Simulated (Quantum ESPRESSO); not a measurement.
# WN2 (P-6m2) in Quantum ESPRESSO: a series of runs, part 3 of 4

Quantum ESPRESSO 7.5. The steps go on from the part before.

## Step 4: Phonons, PBE

The input, pw.in:

```
&CONTROL
  calculation = 'scf'
  prefix = 'pwscf'
  outdir = './tmp'
  pseudo_dir = './pseudo'
  tprnfor = .true.
  tstress = .true.
  disk_io = 'low'
/
&SYSTEM
  ibrav = 0
  celldm(1) = 8
  nat = 3
  ntyp = 2
  ecutwfc = 88
  nbnd = 19
  occupations = 'smearing'
  smearing = 'fd'
  degauss = 0.00367493
/
&ELECTRONS
  conv_thr = 6d-10
  electron_maxstep = 120
  mixing_beta = 0.5
/
ATOMIC_SPECIES
W    183.8400 74_W_14_2.3_2.5_pbe_n_v1.0.upf
N     14.0070 07_N_5_1.2_1.4_pbe_n_v1.0.upf
CELL_PARAMETERS alat
  0.6889024276299   0.0000000000000   0.0000000000000
 -0.3444512138031   0.5966070030421   0.0000000000000
  0.0000000000000   0.0000000000000   0.9215033852608
ATOMIC_POSITIONS crystal
W      0.6666666667    0.3333333333    0.5000000000
N      0.0000000000    0.0000000000    0.1817509600
N      0.0000000000    0.0000000000    0.8182490400
K_POINTS automatic
6 6 4 0 0 1
```

The input, relax.in:

```
&CONTROL
  calculation = 'relax'
  prefix = 'pwscf'
  outdir = './tmp'
  pseudo_dir = './pseudo'
  tprnfor = .true.
  tstress = .true.
  disk_io = 'low'
  nstep = 40
  forc_conv_thr = 0.0001
  etot_conv_thr = 1d-06
/
&SYSTEM
  ibrav = 0
  celldm(1) = 8
  nat = 3
  ntyp = 2
  ecutwfc = 88
  nbnd = 19
  occupations = 'smearing'
  smearing = 'fd'
  degauss = 0.00367493
/
&ELECTRONS
  conv_thr = 6d-10
  electron_maxstep = 120
  mixing_beta = 0.5
/
&IONS
  ion_dynamics = 'bfgs'
/
ATOMIC_SPECIES
W    183.8400 74_W_14_2.3_2.5_pbe_n_v1.0.upf
N     14.0070 07_N_5_1.2_1.4_pbe_n_v1.0.upf
CELL_PARAMETERS alat
  0.6889024276299   0.0000000000000   0.0000000000000
 -0.3444512138031   0.5966070030421   0.0000000000000
  0.0000000000000   0.0000000000000   0.9215033852608
ATOMIC_POSITIONS crystal
W      0.6666666667    0.3333333333    0.5000000000
N      0.0000000000    0.0000000000    0.1817509600
N      0.0000000000    0.0000000000    0.8182490400
K_POINTS automatic
6 6 4 0 0 1
```

The input, gamma.in:

```
&CONTROL
  calculation = 'bands'
  prefix = 'pwscf'
  outdir = './tmp'
  pseudo_dir = './pseudo'
  disk_io = 'low'
  verbosity = 'high'
/
&SYSTEM
  ibrav = 0
  celldm(1) = 8
  nat = 3
  ntyp = 2
  ecutwfc = 88
  nbnd = 19
  occupations = 'smearing'
  smearing = 'fd'
  degauss = 0.00367493
/
&ELECTRONS
  conv_thr = 1d-08
  electron_maxstep = 120
  mixing_beta = 0.5
  diago_full_acc = .true.
  startingwfc = 'random'
/
ATOMIC_SPECIES
W    183.8400 74_W_14_2.3_2.5_pbe_n_v1.0.upf
N     14.0070 07_N_5_1.2_1.4_pbe_n_v1.0.upf
CELL_PARAMETERS alat
  0.6889024276217  -0.0000000000068   0.0000000000000
 -0.3444512138049   0.5966070030526   0.0000000000000
  0.0000000000000   0.0000000000000   0.9215033852608
ATOMIC_POSITIONS crystal
W      0.6666666667    0.3333333333    0.5000000000
N      0.0000000000    0.0000000000    0.1818457218
N      0.0000000000    0.0000000000    0.8181542782
K_POINTS crystal
1
0.0 0.0 0.0 1
```

The input, scf2.in:

```
&CONTROL
  calculation = 'scf'
  prefix = 'pwscf'
  outdir = './tmp'
  pseudo_dir = './pseudo'
  tprnfor = .true.
  tstress = .true.
  disk_io = 'low'
/
&SYSTEM
  ibrav = 0
  celldm(1) = 8
  nat = 3
  ntyp = 2
  ecutwfc = 88
  nbnd = 19
  occupations = 'fixed'
/
&ELECTRONS
  conv_thr = 1d-13
  electron_maxstep = 120
  mixing_beta = 0.5
  startingpot = 'file'
/
ATOMIC_SPECIES
W    183.8400 74_W_14_2.3_2.5_pbe_n_v1.0.upf
N     14.0070 07_N_5_1.2_1.4_pbe_n_v1.0.upf
CELL_PARAMETERS alat
  0.6889024276217  -0.0000000000068   0.0000000000000
 -0.3444512138049   0.5966070030526   0.0000000000000
  0.0000000000000   0.0000000000000   0.9215033852608
ATOMIC_POSITIONS crystal
W      0.6666666667    0.3333333333    0.5000000000
N      0.0000000000    0.0000000000    0.1818457218
N      0.0000000000    0.0000000000    0.8181542782
K_POINTS automatic
6 6 4 0 0 1
```

The input, ph.in:

```
phonons of WN2
&INPUTPH
  prefix = 'pwscf'
  outdir = './tmp'
  tr2_ph = 1d-18
  fildyn = 'dyn'
  niter_ph = 90
  alpha_mix(1) = 0.7
  epsil = .true.
/
0.0000000000 0.0000000000 0.0000000000
```

The input, dynmat.in:

```
&INPUT
  fildyn = 'dyn'
  asr = 'crystal'
  lperm = .true.
  filout = 'dynmat.disp'
  fileig = 'dynmat.eig'
/
```

The input, dynmat_lo.in:

```
&INPUT
  fildyn = 'dyn'
  asr = 'crystal'
  filout = 'dynmat_lo.disp'
  fileig = 'dynmat_lo.eig'
  q(1) = 0
  q(2) = 0
  q(3) = 1
/
```

Potentials or basis: SPMS 1.0 PBE.

The run is started by

```bash
$ OMP_NUM_THREADS=1 pw.x -in pw.in > pw.out
$ OMP_NUM_THREADS=1 pw.x -in relax.in > relax.out
$ OMP_NUM_THREADS=1 pw.x -in gamma.in > gamma.out
$ OMP_NUM_THREADS=1 pw.x -in scf2.in > scf2.out
$ OMP_NUM_THREADS=1 ph.x -in ph.in > ph.out
$ OMP_NUM_THREADS=1 dynmat.x -in dynmat.in > dynmat.out
$ OMP_NUM_THREADS=1 dynmat.x -in dynmat_lo.in > dynmat_lo.out
```

pw.out:

```text
This program is part of the open-source Quantum ESPRESSO suite
     for quantum simulation of materials; please cite
[... 9 lines left out ...]
     --------------------
     sticks:   dense  smooth     PW     G-vecs:    dense   smooth      PW
     Sum         745     745    211                21645    21645    3473

     Using Slab Decomposition

     bravais-lattice index     =            0
     lattice parameter (alat)  =       8.0000  a.u.
     unit-cell volume          =     193.9157 (a.u.)^3
     number of atoms/cell      =            3
     number of atomic types    =            2
     number of electrons       =        24.00
     number of Kohn-Sham states=           19
     kinetic-energy cutoff     =      88.0000  Ry
     charge density cutoff     =     352.0000  Ry
     scf convergence threshold =      6.0E-10
     mixing beta               =       0.5000
     number of iterations used =            8  plain     mixing
     Exchange-correlation= PBE
                           (   1   4   3   4   0   0   0)

     celldm(1)=   8.000000  celldm(2)=   0.000000  celldm(3)=   0.000000
     celldm(4)=   0.000000  celldm(5)=   0.000000  celldm(6)=   0.000000

     crystal axes: (cart. coord. in units of alat)
               a(1) = (   0.688902   0.000000   0.000000 )
               a(2) = (  -0.344451   0.596607   0.000000 )
               a(3) = (   0.000000   0.000000   0.921503 )

     reciprocal axes: (cart. coord. in units 2 pi/alat)
               b(1) = (  1.451584  0.838073 -0.000000 )
               b(2) = (  0.000000  1.676145  0.000000 )
               b(3) = (  0.000000 -0.000000  1.085183 )

     PseudoPot. # 1 for W  read from file:
     74_W_14_2.3_2.5_pbe_n_v1.0.upf
     Pseudo is Norm-conserving + core correction, Zval = 14.0
     Generated using ONCVPSP code by D. R. Hamann
     Using radial grid of 1408 points,  8 beta functions with:
                l(1) =   0
                l(2) =   0
                l(3) =   1
                l(4) =   1
                l(5) =   2
                l(6) =   2
                l(7) =   3
                l(8) =   3

     PseudoPot. # 2 for N  read from file:
     07_N_5_1.2_1.4_pbe_n_v1.0.upf
     Pseudo is Norm-conserving + core correction, Zval =  5.0
     Generated using ONCVPSP code by D. R. Hamann
     Using radial grid of 1066 points,  4 beta functions with:
                l(1) =   0
                l(2) =   0
                l(3) =   1
                l(4) =   1

     atomic species   valence    mass     pseudopotential
     W                14.00   183.84000     W ( 1.00)
     N                 5.00    14.00700     N ( 1.00)

     12 Sym. Ops. (no inversion) found

   Cartesian axes

     site n.     atom                  positions (alat units)
         1        W      tau(   1) = (   0.3444512   0.1988690   0.4607517  )
         2        N      tau(   2) = (   0.0000000   0.0000000   0.1674841  )
         3        N      tau(   3) = (   0.0000000   0.0000000   0.7540193  )

     number of k points=    14  Fermi-Dirac smearing, width (Ry)=  0.0037
                       cart. coord. in units 2pi/alat
        k(    1) = (   0.0000000   0.0000000   0.1356479), wk =   0.0277778
        k(    2) = (   0.0000000   0.0000000   0.4069437), wk =   0.0277778
        k(    3) = (   0.0000000   0.2793575   0.1356479), wk =   0.1666667
        k(    4) = (   0.0000000   0.2793575   0.4069437), wk =   0.1666667
        k(    5) = (   0.0000000   0.5587151   0.1356479), wk =   0.1666667
        k(    6) = (   0.0000000   0.5587151   0.4069437), wk =   0.1666667
        k(    7) = (   0.0000000  -0.8380726   0.1356479), wk =   0.0833333
        k(    8) = (   0.0000000  -0.8380726   0.4069437), wk =   0.0833333
        k(    9) = (   0.2419307   0.4190363   0.1356479), wk =   0.1666667
        k(   10) = (   0.2419307   0.4190363   0.4069437), wk =   0.1666667
        k(   11) = (   0.2419307   0.6983939   0.1356479), wk =   0.3333333
        k(   12) = (   0.2419307   0.6983939   0.4069437), wk =   0.3333333
        k(   13) = (   0.4838615   0.8380726   0.1356479), wk =   0.0555556
        k(   14) = (   0.4838615   0.8380726   0.4069437), wk =   0.0555556

     Dense  grid:    21645 G-vectors     FFT dimensions: (  36,  36,  45)

     Initial potential from superposition of free atoms

     starting charge      23.9995, renormalised to      24.0000
     Starting wfcs are   18 randomized atomic wfcs +    1 random wfcs

     Self-consistent Calculation

     iteration #  1     ecut=    88.00 Ry     beta= 0.50
     Davidson diagonalization with overlap
     ethr =  1.00E-02,  avg # of iterations =  4.6

     total energy              =    -193.08883127 Ry
     estimated scf accuracy    <       0.51300055 Ry

     iteration #  2     ecut=    88.00 Ry     beta= 0.50
     Davidson diagonalization with overlap
     ethr =  2.14E-03,  avg # of iterations =  2.0

     total energy              =    -193.17839989 Ry
     estimated scf accuracy    <       0.47244823 Ry

     iteration #  3     ecut=    88.00 Ry     beta= 0.50
     Davidson diagonalization with overlap
     ethr =  1.97E-03,  avg # of iterations =  1.3
[... 29 lines left out ...]
     total energy              =    -193.27259236 Ry
     estimated scf accuracy    <       0.00000006 Ry

     iteration #  8     ecut=    88.00 Ry     beta= 0.50
     Davidson diagonalization with overlap
     ethr =  2.66E-10,  avg # of iterations =  2.1

     total energy              =    -193.27259237 Ry
     estimated scf accuracy    <       0.00000001 Ry

     iteration #  9     ecut=    88.00 Ry     beta= 0.50
     Davidson diagonalization with overlap
     ethr =  4.49E-11,  avg # of iterations =  1.1

     End of self-consistent calculation

          k = 0.0000 0.0000 0.1356 (  2698 PWs)   bands (ev):

   -57.2233 -21.4578 -21.2315 -21.2315  -3.0685   4.3644   7.6254  11.5282
    11.5282  15.0852  15.0852  16.2800  19.2189  19.2189  21.1314  21.7913
    21.7913  25.8294  29.7906

          k = 0.0000 0.0000 0.4069 (  2698 PWs)   bands (ev):

   -57.2230 -21.4846 -21.2304 -21.2304  -2.3607   2.0420  10.8833  12.1691
    12.1691  13.6202  13.6202  14.9420  20.0300  20.0300  21.9848  21.9848
    22.0012  24.5594  26.4501

          k = 0.0000 0.2794 0.1356 (  2698 PWs)   bands (ev):

   -57.2088 -21.4507 -21.4175 -21.2795  -2.7557   4.4525   7.7504  10.5701
    11.8078  14.6813  14.7301  15.8583  19.3642  19.5702  21.6372  22.5847
    23.0699  26.2625  29.9929
[... 7 lines left out ...]
          k = 0.0000 0.5587 0.1356 (  2696 PWs)   bands (ev):

   -57.1797 -21.8685 -21.3740 -21.3362  -2.1212   4.3865   7.9312   9.3700
    12.0858  14.2251  14.2860  15.3980  20.1444  20.1933  22.1703  23.9429
    25.5148  27.3704  29.1424

          k = 0.0000 0.5587 0.4069 (  2702 PWs)   bands (ev):

   -57.1795 -21.8643 -21.3725 -21.3552  -1.9651   3.3591   9.4806  10.4731
    11.3649  12.5857  15.2946  15.8950  19.8586  20.9696  21.5280  22.5073
    24.7675  28.0036  29.1031

          k = 0.0000-0.8381 0.1356 (  2716 PWs)   bands (ev):

   -57.1652 -22.0683 -21.4207 -21.2950  -1.7932   4.2766   7.7876   9.0394
    12.0622  14.2168  14.2444  15.3072  20.7854  20.9690  22.7306  24.5106
    25.8841  26.6741  29.9042

          k = 0.0000-0.8381 0.4069 (  2718 PWs)   bands (ev):

   -57.1649 -22.0633 -21.4190 -21.3113  -1.8387   3.7067   8.9971  10.1396
    11.0664  12.8033  15.4988  16.0796  21.2163  21.2285  21.9785  22.7509
    23.2875  27.7455  30.7390

          k = 0.2419 0.4190 0.1356 (  2704 PWs)   bands (ev):

   -57.1870 -21.7269 -21.3926 -21.3567  -2.2810   4.4526   8.0371   9.6284
    11.8040  13.5969  14.8675  15.7924  19.6102  20.2853  21.7502  23.7203
    25.2370  27.0477  29.5117

          k = 0.2419 0.4190 0.4069 (  2699 PWs)   bands (ev):

   -57.1868 -21.7232 -21.3910 -21.3770  -2.0268   3.1871   9.9712  10.3358
    11.5871  12.5995  14.8608  15.9285  19.5641  20.9974  21.3021  22.4453
    25.0295  27.6157  28.4206

          k = 0.2419 0.6984 0.1356 (  2708 PWs)   bands (ev):
[... 11 lines left out ...]
          k = 0.4839 0.8381 0.1356 (  2694 PWs)   bands (ev):

   -57.1578 -21.8692 -21.7612 -21.2745  -1.6245   4.3985   8.5068   9.6956
     9.9686  12.1949  16.2443  16.3641  18.8805  21.4279  22.8090  24.9217
    27.1635  28.8766  29.7478

          k = 0.4839 0.8381 0.4069 (  2721 PWs)   bands (ev):

   -57.1576 -21.8644 -21.7586 -21.2896  -1.7548   4.0595   8.8848   9.8325
    10.9488  13.6733  14.3563  17.1778  19.2703  19.5067  22.5209  23.1456
    26.6115  29.3832  29.3973

     the Fermi energy is    18.0282 ev

!    total energy              =    -193.27259237 Ry
     estimated scf accuracy    <          2.4E-10 Ry
     smearing contrib. (-TS)   =      -0.00000000 Ry
     internal energy E=F+TS    =    -193.27259237 Ry

     The total energy is F=E-TS. E is the sum of the following terms:
     one-electron contribution =     -25.63079252 Ry
     hartree contribution      =      27.79104009 Ry
     xc contribution           =     -44.41240429 Ry
     ewald contribution        =    -151.02043565 Ry

     convergence has been achieved in   9 iterations

     Forces acting on atoms (cartesian axes, Ry/au):

     atom    1 type  1   force =     0.00000000    0.00000000    0.00000000
     atom    2 type  2   force =    -0.00000000    0.00000000    0.00083907
     atom    3 type  2   force =     0.00000000   -0.00000000   -0.00083907

     Total force =     0.001187     Total SCF correction =     0.000016

     Computing stress (Cartesian axis) and pressure

          total   stress  (Ry/bohr**3)                   (kbar)     P=       38.94
   0.00021983  -0.00000000   0.00000000           32.34       -0.00        0.00
  -0.00000000   0.00021983  -0.00000000           -0.00       32.34       -0.00
   0.00000000  -0.00000000   0.00035453            0.00       -0.00       52.15

=------------------------------------------------------------------------------=
   JOB DONE.
=------------------------------------------------------------------------------=
```

Wall time 9.9 min (1 thread of Intel Xeon Platinum 8259CL at 2.50GHz (Skylake/Cascade Lake), shared host); peak memory 0.07 GiB.

Results:

| Quantity | Value |
| --- | --- |
| Free energy | -2629.6076 eV |
| Pressure after relaxing | 3.9 GPa |
| Electronic dielectric tensor (diagonal) | 14.75, 14.75, 10.87 |
| Born charges (mean of the diagonal) | W +0.24; N -0.12 e |
| Highest phonon frequency at Γ, LO-TO splitting left out | 1065 cm⁻¹ |
| Static dielectric tensor (diagonal) | 14.81, 14.81, 10.89 |

Final structure:
```
W N
1.0
     2.91641    0.00000    0.00000
    -1.45821    2.52569    0.00000
     0.00000    0.00000    3.90111
W N
1 2
Direct
  0.66667 0.33333 0.50000
  0.00000 0.00000 0.18185
  0.00000 0.00000 0.81815
```

Levels at points of the mesh, in eV from the valence-band top:
```csv
k point,band 10,band 11,band 12,band 13,band 14,band 15
"(0.00, 0.00, 0.12)",-2.09,-2.09,-0.89,2.05,2.05,3.95
```

Phonon frequencies in cm⁻¹ (negative: imaginary):
```
              q point                     frequencies
(0.000, 0.000, 0.000)  1 1 1 555 555 631 631 737 1065
```

Electronic dielectric tensor:
```
14.75  0.00  0.00
 0.00 14.75  0.00
 0.00  0.00 10.87
```

Born effective charge tensors (e):
atom 1, W
```
 0.55  0.00  0.00
 0.00  0.55  0.00
 0.00  0.00 -0.38
```
atom 2, N
```
-0.27  0.00  0.00
 0.00 -0.27  0.00
 0.00  0.00  0.20
```
atom 3, N
```
-0.27  0.00  0.00
 0.00 -0.27  0.00
 0.00  0.00  0.20
```

Optical modes at Γ, degenerate ones joined, polar ones without the macroscopic field:
```
cm⁻¹  components  symmetry     active in  IR intensity, summed ((D/Å)²/amu)
 555           2        E'  IR and Raman                               0.57
 631           2       E''         Raman                               0.00
 737           1      A''2            IR                               0.14
1065           1       A'1         Raman                               0.00
```

Static dielectric tensor, electrons and zone-centre modes:
```
14.81  0.00  0.00
 0.00 14.81  0.00
 0.00  0.00 10.89
```

Caveat: the mesh is thin for the dielectric tensor, Born charges and intensities, which usually come out too large; the cell is more than 3 GPa from zero pressure, which shifts response properties.

[end of part 3 of 4]
